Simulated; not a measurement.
# ThCu2P2: starts and ends of a spin-polarised SCF

Is ThCu2P2 magnetic at this level, in which order, and do all starts find it? Single-point runs from several starts follow. ThCu$_{2}$P$_{2}$ is taken in the deposited crystal structure (space group P-3m1), 5 atoms in the cell. Source: COD entry 8103563, which need not be the ambient phase.

Program: an electronic-structure code. Level of theory: DFT PBEsol+U, PAW, plane waves, scalar-relativistic; U − J = 6.6 eV on Cu d. These are calculated values, not measurements.

## (1) The starting structure

Symmetry: P-3m1, No. 164, trigonal system. The conventional cell has a = 4.028 Å, b = 4.028 Å, c = 6.469 Å, α = 90.00°, β = 90.00°, γ = 120.00°. Around P (site symmetry 3m) lie 4 Cu at 2.41 Å and 3 Th at 2.89 Å. Cu (site symmetry 3m) has 4 P at 2.41 Å as nearest neighbours. Around Th (site symmetry -3m) lie 6 P at 2.89 Å and 6 Cu at 3.30 Å.

Coordinates:

```
CELL_PARAMETERS angstrom
4.02800 0.00000 0.00000
-2.01400 3.48835 0.00000
0.00000 0.00000 6.46900
ATOMIC_POSITIONS crystal
P 0.33333 0.66667 0.26450
P 0.66667 0.33333 0.73550
Cu 0.33333 0.66667 0.63700
Cu 0.66667 0.33333 0.36300
Th 0.00000 0.00000 0.00000
```

Atoms are counted from 1 in the order of input.yaml (Th5 and so on).

Planned first: parallel moments, plain SCF; opposed moments +-, plain SCF; no spin polarisation; spin on, no moments given (the program may seed its own), plain SCF. What is tried next depends on their ends.

“Plain SCF” means no search for lower states. Ends within 0.2 meV/atom and 0.1 μB count as one state.

Moments by site are taken inside atomic spheres; the rest lies between them.

## (2) Parallel moments, plain SCF

Contents of input.yaml:

```yaml
crystal:
  lattice:
    - [4.02799986, 0.0, 0.0]
    - [-2.01399993, 3.4883502, 0.0]
    - [0.0, 0.0, 6.469]
  atoms:
    - { symbol: P, position: [0.33333333, 0.66666667, 0.2645] }
    - { symbol: P, position: [0.66666667, 0.33333333, 0.7355] }
    - { symbol: Cu, position: [0.33333333, 0.66666667, 0.637], spin: 1.0 }
    - { symbol: Cu, position: [0.66666667, 0.33333333, 0.363], spin: 1.0 }
    - { symbol: Th, position: [0.0, 0.0, 0.0] }
magnetization:
  spin_polarized: true
hamiltonian:
  xc: pbesol
  pseudopotentials: { kind: paw }
  hubbard: { sites: [{ species: Cu, l: d, u_eff: 6.6 }] }
basis:
  ecutwfc: 420
kpoints:
  mp_grid: { grid: [7, 7, 4] }
scf:
  occupations: { method: gaussian, width: 0.1 }
  lower_state_search: "off"
output:
  forces: true
  stress: true
  write_density: true
  write_potential: true
  elf: true
  volumetric_format: npy
```

Started as:

```sh
> dft run input.yaml --threads 2 --pin off --max-ram 5120MiB --backend cpu --events-out ev --progress --plain --runs-dir out
```

Standard output (excerpt; [...] marks lines left out):

```text
P: projections on atomic orbitals take those of the free atom [Ne] 3s2 3p3, of charge +0.00 (hamiltonian.pseudopotentials.projection_atoms); the dataset's partial waves leave at most 1.0e-7 of an orbital's norm unspanned inside its sphere
Cu: projections on atomic orbitals take those of the free atom [Ne] 3s2 3p6 3d10 4s1, of charge +0.00 (hamiltonian.pseudopotentials.projection_atoms); the dataset's partial waves leave at most 2.0e-6 of an orbital's norm unspanned inside its sphere
Th: projections on atomic orbitals take those of the free atom [Xe 4f14 5d10] 5f0 6s2 6p6 6d2 7s2, of charge +0.00 (hamiltonian.pseudopotentials.projection_atoms); the dataset's partial waves leave at most 9.8e-5 of an orbital's norm unspanned inside its sphere
[...]
Pseudopotentials: kind: paw
Pseudopotential: P, paw, valence charge 5, recommended cutoff 420 eV (normal), P.paw
Pseudopotential: Cu, paw, valence charge 19, recommended cutoff 420 eV (normal), Cu.paw
Pseudopotential: Th, paw, valence charge 12, recommended cutoff 420 eV (normal), Th.paw
Functional definition: PBEsol
[...]
Crystal: 5 atoms, lattice volume = 90.896 Å³
Basis set: ecut = 420 eV, 1785 PW (Γ), exchange–correlation on 54×54×90 points (8 copies of the dense FFT grid, shifted against one another)
Bands: 38, of which v1, the nominal top of the filled ones, is band 30 counted from 1 (29 counted from 0)
Symmetry: 12 space group operations
Space group: P-3m1 (ITA 164), of the structure as read, at distance tolerance 4.5e-5 Å
[...]
SCF iter  15: F=-27716.170153 eV  HF=-27716.170153 eV  |F-HF|=3.27e-11  |Δ(HF+E_count)|=   1.20e-9  Δρ=1.53e-7 (↑1.53e-7 ↓1.52e-7)  dr2=3.86e-11  dr2_m=1.12e-11  M=0.000 μB ∫|m|=0.000 μB  ethr=2.44e-12  ⟨swp⟩=5.1  Hψ=11172  notcnv=0
WARN: the starting moments were not kept: the SCF closed with an absolute magnetisation of 7.1e-6 μB, where they sum to 2 μB in size (2 sites). That is at most 0.1 of that sum. Measured as dr2_m measures the in/out step, that magnetisation stands 3.1e-12 eV from none, at or under the [...]
SCF converged after 15 iterations
Magnetization: 0.0000 μB (30.0000 up, 30.0000 down)
Absolute magnetization: 0.0000 μB (∫|ρ↑−ρ↓|, with the PAW one-centre terms)
Spin contamination: 0.0000 ħ² per cell (⟨S²⟩ above its minimum at these occupations)
Per-site moments (μB) at R_I (Å): [(-1.129048949786559e-6, 0.9940022812500001), (-1.1290489498054349e-6, 0.9940022812500001), (-1.5180493711611947e-7, 0.9940022812500001), (-1.5180493706439887e-7, 0.9940022812500001), (5.727151660411557e-7, 1.1909722090042234)]
Free energy (F): -27716.170153 eV
[...]
E sigma→0 (E₀):  -27716.170150 eV
Entropy (-TS):   -0.000007 eV (-0.001 meV/atom)
Fermi energy:    12.681398 eV
[...]
--- Forces (eV/Å), atoms counted from 1 ---
  atom   1  P      0.00000000    -0.00000000    -0.15794359
  atom   2  P      0.00000000     0.00000000     0.15794359
  atom   3  Cu    -0.00000000    -0.00000000    -0.13959311
  atom   4  Cu     0.00000000     0.00000000     0.13959311
  atom   5  Th     0.00000000     0.00000000     0.00000000
[...]
--- Stress (GPa, compression-positive) ---
       -1.691089       0.000000       0.000000
        0.000000      -1.691089       0.000000
        0.000000       0.000000      -1.547384
  P = ⅓ Tr σ = -1.6432 GPa (-16.432 kbar)
--- Band table (eV; the first three rows and the last of 56) ---
[...]
Occupation matrices written to <dir>
```

Run time: 14 s. Hardware: 2 threads of Arm Neoverse V1, shared host; peak memory 0.58 GiB.

The state reached is non-magnetic, a gap of 0.48 eV on the k-mesh.

Density in a lattice plane of the grid's cell (edges 4.03 and 6.47 Å, at 0.333 of the third edge), which holds P and Cu.

Ten even steps from ' ' (0.08 e/Å³) to '@' (51.55 e/Å³):
```
                            
                            
                            
                            
                            
                            
                            
                            
                            
                            
                  ..        
                ::**++..    
                --@@%%..    
                ..::::      
                            
                            
                            
                            
                            
                            
```
Columns run along the first of these edges and rows up along the second, over one cell in 14 and 20 even steps from the bottom left corner. Atoms in the plane (fractional): P at (0.67, 0.74), Cu at (0.67, 0.36).

ELF in the same plane.

Values, 12 rows by 8 columns:
```
0.17 0.27 0.23 0.20 0.57 0.77 0.74 0.43
0.34 0.13 0.16 0.51 0.80 0.66 0.74 0.76
0.52 0.23 0.28 0.68 0.69 0.00 0.09 0.80
0.38 0.19 0.21 0.56 0.77 0.28 0.49 0.77
0.22 0.16 0.16 0.30 0.59 0.70 0.68 0.51
0.15 0.14 0.14 0.16 0.16 0.17 0.17 0.17
0.22 0.31 0.29 0.18 0.20 0.53 0.39 0.17
0.38 0.60 0.56 0.24 0.22 0.77 0.54 0.17
0.52 0.66 0.64 0.41 0.18 0.21 0.20 0.20
0.34 0.39 0.38 0.31 0.24 0.22 0.23 0.26
0.17 0.32 0.28 0.14 0.11 0.16 0.14 0.11
0.21 0.48 0.42 0.15 0.16 0.35 0.30 0.12
```
Columns run along the first of these edges and rows up along the second, over one cell in 8 and 12 even steps from the bottom left corner. Atoms in the plane (fractional): P at (0.67, 0.74), Cu at (0.67, 0.36).

Both are smooth fields of the valence electrons: close to the nuclei they are not physical.

Maxima of ELF outside the ion cores: 0.83 in the shell around P, 0.8 Å from P; 0.82 beside P, off the lines to its neighbours, 1.0 Å from P.

## (3) Opposed moments +-, plain SCF

Edit input.yaml of step 2 so:

```diff
@@ -9,3 +9,3 @@
     - { symbol: Cu, position: [0.33333333, 0.66666667, 0.637], spin: 1.0 }
-    - { symbol: Cu, position: [0.66666667, 0.33333333, 0.363], spin: 1.0 }
+    - { symbol: Cu, position: [0.66666667, 0.33333333, 0.363], spin: -1.0 }
     - { symbol: Th, position: [0.0, 0.0, 0.0] }
```

Started as:

```sh
> dft run input.yaml --threads 2 --pin off --max-ram 5120MiB --backend cpu --events-out ev --progress --plain --runs-dir out
```

Standard output (excerpt; [...] marks lines left out):

```text
[... 14 lines as in an earlier run ...]
Symmetry: 6 space group operations
Space group: P3m1 (ITA 156), of the structure as read, at distance tolerance 4.5e-5 Å
Magnetic group: BNS 164.87 (UNI 1317), of the structure as read, at distance tolerance 4.5e-5 Å
k-points: 28 of 196 (time reversal used)
[... 11 lines as in an earlier run ...]
Starting moments: Σ|m| = 2 μB on 2 of 5 sites
Starting magnetic order: antiferromagnet; an inversion exchanges its spin sublattices: spin-degenerate at every k-point
[... 2 lines as in an earlier run ...]
SCF iter   1: F=—  HF=-27728.696345 eV  |F-HF|=—  |Δ(HF+E_count)|=         —  Δρ=2.67e-1 (↑2.67e-1 ↓2.67e-1)  dr2=3.19e2  dr2_m=1.08e0  M=-0.000 μB ∫|m|=3.189 μB  β_m=1.00  ethr=3.10e-3  ⟨swp⟩=6.2  Hψ=8451  notcnv=0
[...]
[... 1 line as in an earlier run ...]
[...]
[... 1 line as in an earlier run ...]
[...]
WARN: the starting moments were not kept: the SCF closed with an absolute magnetisation of 1.1e-5 μB, where they sum to 2 μB in size (2 sites). That is at most 0.1 of that sum. Measured as dr2_m measures the in/out step, that magnetisation stands 1.1e-11 eV from none, at or under the [...]
SCF converged after 16 iterations
Magnetization: -0.0000 μB (30.0000 up, 30.0000 down)
Absolute magnetization: 0.0000 μB (∫|ρ↑−ρ↓|, with the PAW one-centre terms)
Spin contamination: 0.0000 ħ² per cell (⟨S²⟩ above its minimum at these occupations)
Per-site moments (μB) at R_I (Å): [(1.2531622550565817e-6, 0.9940022812500001), (-1.2498636992582798e-6, 0.9940022812500001), (-1.7379482569967203e-7, 0.9940022812500001), (1.7362533245523554e-7, 0.9940022812500001), (-9.559917424954412e-10, 1.1909722090042234)]
Free energy (F): -27716.170153 eV
[...]
E sigma→0 (E₀):  -27716.170150 eV
Entropy (-TS):   -0.000007 eV (-0.001 meV/atom)
Fermi energy:    12.681398 eV
[... 35 lines left out: energy terms, forces, stress, bands ...]
Occupation matrices written to <dir>
```

It took 25 s on 2 threads of Arm Neoverse V1, shared host; peak memory 0.54 GiB.

This is the state of step 2 again (non-magnetic), after 16 iterations.

## (4) No spin polarisation

Edit input.yaml of step 3 so:

```diff
@@ -8,7 +8,5 @@
     - { symbol: P, position: [0.66666667, 0.33333333, 0.7355] }
-    - { symbol: Cu, position: [0.33333333, 0.66666667, 0.637], spin: 1.0 }
-    - { symbol: Cu, position: [0.66666667, 0.33333333, 0.363], spin: -1.0 }
+    - { symbol: Cu, position: [0.33333333, 0.66666667, 0.637] }
+    - { symbol: Cu, position: [0.66666667, 0.33333333, 0.363] }
     - { symbol: Th, position: [0.0, 0.0, 0.0] }
-magnetization:
-  spin_polarized: true
 hamiltonian:
```

Started as:

```sh
> dft run input.yaml --threads 2 --pin off --max-ram 5120MiB --backend cpu --events-out ev --progress --plain --runs-dir out
```

Standard output (excerpt; [...] marks lines left out):

```text
[... 13 lines as in an earlier run ...]
Bands: 36, of which v1, the nominal top of the filled ones, is band 30 counted from 1 (29 counted from 0)
[... 13 lines as in an earlier run ...]
[...]
[... 2 lines as in an earlier run ...]
SCF iter   1: F=—  HF=-27722.195340 eV  |F-HF|=—  |Δ(HF+E_count)|=         —  Δρ=2.38e-1  dr2=6.40e1  ethr=3.10e-3  ⟨swp⟩=6.0  Hψ=3925  notcnv=0
[...]
SCF iter  11: F=-27716.170153 eV  HF=-27716.170153 eV  |F-HF|=5.54e-9  |Δ(HF+E_count)|=   1.29e-7  Δρ=2.57e-6  dr2=4.67e-9  ethr=1.67e-10  ⟨swp⟩=15.9  Hψ=8927  notcnv=0
[...]
SCF converged after 11 iterations
Free energy (F): -27716.170153 eV
[...]
E sigma→0 (E₀):  -27716.170149 eV
Entropy (-TS):   -0.000007 eV (-0.001 meV/atom)
Fermi energy:    12.681407 eV
[... 35 lines left out: energy terms, forces, stress, bands ...]
Occupation matrices written to <dir>
```

Wall time 6.6 s (2 threads of Arm Neoverse V1, shared host); peak memory 0.51 GiB.

The run ends in the same state as step 2 (non-magnetic); it took 11 iterations.

## (5) Spin on, no moments given (the program may seed its own), plain SCF

Edit input.yaml of step 4 so:

```diff
@@ -29 +29,3 @@
   volumetric_format: npy
+magnetization:
+  spin_polarized: true
```

Started as:

```sh
> dft run input.yaml --threads 2 --pin off --max-ram 5120MiB --backend cpu --events-out ev --progress --plain --runs-dir out
```

Standard output (excerpt; [...] marks lines left out):

```text
[... 3 lines as in an earlier run ...]
band count auto-derived: 37 (N_el = 60.0; filled up to band 30; 36 by the electrons, moments and atoms)
[... 10 lines as in an earlier run ...]
Bands: 37, of which v1, the nominal top of the filled ones, is band 30 counted from 1 (29 counted from 0)
[... 16 lines as in an earlier run ...]
SCF iter   1: F=—  HF=-27722.330133 eV  |F-HF|=—  |Δ(HF+E_count)|=         —  Δρ=1.21e-1 (↑1.21e-1 ↓1.21e-1)  dr2=6.65e1  dr2_m=0.00e0  M=0.000 μB ∫|m|=0.000 μB  β_m=0.30  ethr=3.10e-3  ⟨swp⟩=6.0  Hψ=4030  notcnv=0
[...]
[... 1 line as in an earlier run ...]
[...]
[... 1 line as in an earlier run ...]
[...]
SCF iter  14: F=-27716.170153 eV  HF=-27716.170153 eV  |F-HF|=4.96e-8  |Δ(HF+E_count)|=   5.95e-7  Δρ=4.08e-6 (↑4.08e-6 ↓4.08e-6)  dr2=6.42e-8  dr2_m=0.00e0  M=0.000 μB ∫|m|=0.000 μB  ethr=1.67e-10  ⟨swp⟩=13.1  Hψ=8352  notcnv=0
[...]
SCF converged after 14 iterations
Magnetization: 0.0000 μB (30.0000 up, 30.0000 down)
Absolute magnetization: 0.0000 μB (∫|ρ↑−ρ↓|)
Spin contamination: 0.0000 ħ² per cell (⟨S²⟩ above its minimum at these occupations)
Per-site moments (μB) at R_I (Å): [(0.0, 0.9940022812500001), (0.0, 0.9940022812500001), (0.0, 0.9940022812500001), (0.0, 0.9940022812500001), (0.0, 1.1909722090042234)]
Free energy (F): -27716.170153 eV
[...]
E sigma→0 (E₀):  -27716.170149 eV
Entropy (-TS):   -0.000007 eV (-0.001 meV/atom)
Fermi energy:    12.681365 eV
[... 35 lines left out: energy terms, forces, stress, bands ...]
Occupation matrices written to <dir>
```

It took 8.5 s on 2 threads of Arm Neoverse V1, shared host; peak memory 0.58 GiB.

This is the state of step 2 again (non-magnetic), after 14 iterations.

## (6) Parallel moments scaled by 1.5, plain SCF

Edit input.yaml of step 5 so:

```diff
@@ -8,5 +8,7 @@
     - { symbol: P, position: [0.66666667, 0.33333333, 0.7355] }
-    - { symbol: Cu, position: [0.33333333, 0.66666667, 0.637] }
-    - { symbol: Cu, position: [0.66666667, 0.33333333, 0.363] }
+    - { symbol: Cu, position: [0.33333333, 0.66666667, 0.637], spin: 1.5 }
+    - { symbol: Cu, position: [0.66666667, 0.33333333, 0.363], spin: 1.5 }
     - { symbol: Th, position: [0.0, 0.0, 0.0] }
+magnetization:
+  spin_polarized: true
 hamiltonian:
@@ -29,3 +31 @@
   volumetric_format: npy
-magnetization:
-  spin_polarized: true
```

Started as:

```sh
> dft run input.yaml --threads 2 --pin off --max-ram 5120MiB --backend cpu --events-out ev --progress --plain --runs-dir out
```

Standard output (excerpt; [...] marks lines left out):

```text
[... 29 lines as in an earlier run ...]
Starting moments: Σ|m| = 3 μB on 2 of 5 sites
[... 2 lines as in an earlier run ...]
SCF iter   1: F=—  HF=-27730.254678 eV  |F-HF|=—  |Δ(HF+E_count)|=         —  Δρ=3.69e-1 (↑2.51e-1 ↓3.69e-1)  dr2=4.54e2  dr2_m=3.29e0  M=4.534 μB ∫|m|=5.092 μB  β_m=1.00  ethr=3.10e-3  ⟨swp⟩=6.4  Hψ=8415  notcnv=0
[...]
[... 1 line as in an earlier run ...]
[...]
[... 1 line as in an earlier run ...]
[...]
spin-set hold released at iteration 5 (site moments contracting): the magnetisation degrees of freedom join the quasi-Newton model from the next iteration; the mixer history was flushed
[...]
SCF iter  15: F=-27716.170153 eV  HF=-27716.170153 eV  |F-HF|=3.27e-11  |Δ(HF+E_count)|=   1.56e-9  Δρ=3.19e-7 (↑3.19e-7 ↓1.81e-7)  dr2=1.23e-10  dr2_m=2.36e-11  M=0.000 μB ∫|m|=0.000 μB  ethr=4.68e-12  ⟨swp⟩=5.1  Hψ=11283  notcnv=0
WARN: the starting moments were not kept: the SCF closed with an absolute magnetisation of 9.6e-6 μB, where they sum to 3 μB in size (2 sites). That is at most 0.1 of that sum. Measured as dr2_m measures the in/out step, that magnetisation stands 6.1e-12 eV from none, at or under the [...]
SCF converged after 15 iterations
Magnetization: 0.0000 μB (30.0000 up, 30.0000 down)
Absolute magnetization: 0.0000 μB (∫|ρ↑−ρ↓|, with the PAW one-centre terms)
Spin contamination: 0.0000 ħ² per cell (⟨S²⟩ above its minimum at these occupations)
Per-site moments (μB) at R_I (Å): [(-1.491273263122955e-6, 0.9940022812500001), (-1.491273262836403e-6, 0.9940022812500001), (-2.8041042967530165e-7, 0.9940022812500001), (-2.804104294567044e-7, 0.9940022812500001), (7.537074354878744e-7, 1.1909722090042234)]
Free energy (F): -27716.170153 eV
[...]
E sigma→0 (E₀):  -27716.170150 eV
Entropy (-TS):   -0.000007 eV (-0.001 meV/atom)
Fermi energy:    12.681398 eV
[... 35 lines left out: energy terms, forces, stress, bands ...]
Occupation matrices written to <dir>
```

It took 14 s on 2 threads of Arm Neoverse V1, shared host; peak memory 0.58 GiB.

The run ends in the same state as step 2 (non-magnetic); it took 15 iterations.

## (7) Comparing the starts

| step | iterations | state | moments of Cu3 Cu4 (μB) | total (μB) | gap (eV) | pressure (GPa) | above lowest (meV/atom) |
| --- | --- | --- | --- | --- | --- | --- | --- |
| 2 | 15 | 1 | 0.00 0.00 | 0.00 | 0.48 | -1.6 | 0.0 |
| 3 | 16 | 1 | 0.00 0.00 | 0.00 | 0.48 | -1.6 | 0.0 |
| 4 | 11 | 1 | 0.00 0.00 | 0.00 | 0.48 | -1.6 | 0.0 |
| 5 | 14 | 1 | 0.00 0.00 | 0.00 | 0.48 | -1.6 | 0.0 |
| 6 | 15 | 1 | 0.00 0.00 | 0.00 | 0.48 | -1.6 | 0.0 |

States are numbered from the lowest. Starts by step: 2 parallel moments, plain SCF; 3 opposed moments +-, plain SCF; 4 no spin polarisation; 5 spin on, no moments given (the program may seed its own), plain SCF; 6 parallel moments scaled by 1.5, plain SCF.

The 5 runs of this session took 69 s in all, from 6.6 s to 25 s each.

Decimal logarithm of the largest residual (eV) by iteration, counted through all cycles of a run:

| iteration | step 2 | step 3 | step 4 | step 5 | step 6 |
| --- | --- | --- | --- | --- | --- |
| 1 | 2.5 | 2.5 | 1.8 | 1.8 | 2.7 |
| 2 | 1.3 | 1.3 | 1.1 | 0.6 | 1.5 |
| 3 | 0.6 | 0.6 | 0.0 | 0.4 | 1.0 |
| 4 | 0.3 | 0.3 | -0.7 | 0.5 | 0.7 |
| 5 | 0.1 | 0.1 | -1.1 | -0.2 | 0.4 |
| 6 | -0.2 | -0.2 | -2.3 | -0.6 | 0.2 |
| 8 | -2.7 | -2.7 | -3.8 | -0.5 | -2.7 |
| 9 | -2.9 | -2.8 | -4.4 | -1.3 | -2.8 |
| 11 | -4.6 | -4.6 | -8.3 | -3.5 | -4.6 |
| 12 | -5.3 | -5.3 | - | -4.5 | -5.4 |
| 13 | -6.6 | -6.0 | - | -5.0 | -6.5 |
| 15 | -10.4 | -7.7 | - | - | -9.9 |
| 16 | - | -9.4 | - | - | - |

## (8) Summary of results

| quantity | value |
| --- | --- |
| distinct states | 1 from 5 converged runs |
| lowest state | non-magnetic |
| total moment | 0.00 μB per cell |
| gap on the k-mesh | 0.48 eV |
| pressure | -1.6 GPa |
| largest force | 0.158 eV/Å |

In words: The 5 converged runs end in 1 distinct state. Spin polarisation gains nothing here: every starting moment dies out. These are lowest states among those tried, not proven ground states.
